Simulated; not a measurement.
# Cd2SeS: band structure with PBEsol

Crystal: Cd2SeS.

```xyz
4
Lattice="4.2977 0.0000 0.0000 -2.1488 3.7219 0.0000 0.0000 0.0000 7.0079" Properties=species:S:1:pos:R:3 pbc="T T T"
Cd    0.0000    2.4813    0.0676
Cd    0.0000    0.0000    3.4354
Se    0.0000    2.4813    4.3851
S     0.0000    0.0000    0.8576
```

The cell comes from a database or a generator and needn't be the stable form of this composition.

| Quantity | Value |
| --- | --- |
| Program | unnamed code |
| Task | band structure |
| Functional | PBEsol |
| Potentials or basis | all-electron LAPW, scalar-relativistic |
| Cutoff | 246 eV (chosen from the basis error) |
| Basis error allowed | 0.002 eV/atom |
| k mesh | 7 × 7 × 4 |
| Occupations | fermi-dirac, width 0.05 eV |
| Spin | no spin polarisation |

| Item | Value |
| --- | --- |
| Pressure | -2.9 GPa |
| Largest force | 0.031 eV/Å |
| Band gap on the k mesh | 0.56 eV, direct |
| Band gap along the path | 0.56 eV, direct |

Forces on the atoms (eV/Å):
```
Cd   0.000  0.000  0.028
Cd   0.000  0.000 -0.031
Se   0.000  0.000 -0.003
S    0.000  0.000  0.006
```

Levels at the corners of the path, in eV from the valence-band top:
| point | band 37 | band 38 | band 39 | band 40 | band 41 | band 42 |
| --- | --- | --- | --- | --- | --- | --- |
| Γ | -0.16 | 0.00 | 0.00 | 0.56 | 2.25 | 5.98 |
| M | -1.85 | -1.30 | -0.73 | 3.10 | 3.42 | 4.73 |
| K | -1.89 | -1.73 | -1.61 | 4.31 | 4.31 | 4.73 |
| Γ | -0.16 | 0.00 | 0.00 | 0.56 | 2.25 | 5.98 |
| A | -0.72 | -0.18 | -0.18 | 2.15 | 2.44 | 5.48 |
| L | -1.45 | -1.22 | -1.09 | 2.93 | 2.97 | 4.76 |
| H | -2.19 | -1.24 | -1.00 | 3.74 | 3.78 | 5.51 |
| A | -0.72 | -0.18 | -0.18 | 2.15 | 2.44 | 5.48 |

It took 30 s on 2 threads of Intel(R) Xeon(R) Platinum 8488C (Sapphire Rapids), with other jobs on the host, peak memory 0.51 GiB.

As with any semilocal functional, this PBEsol gap is likely too small.
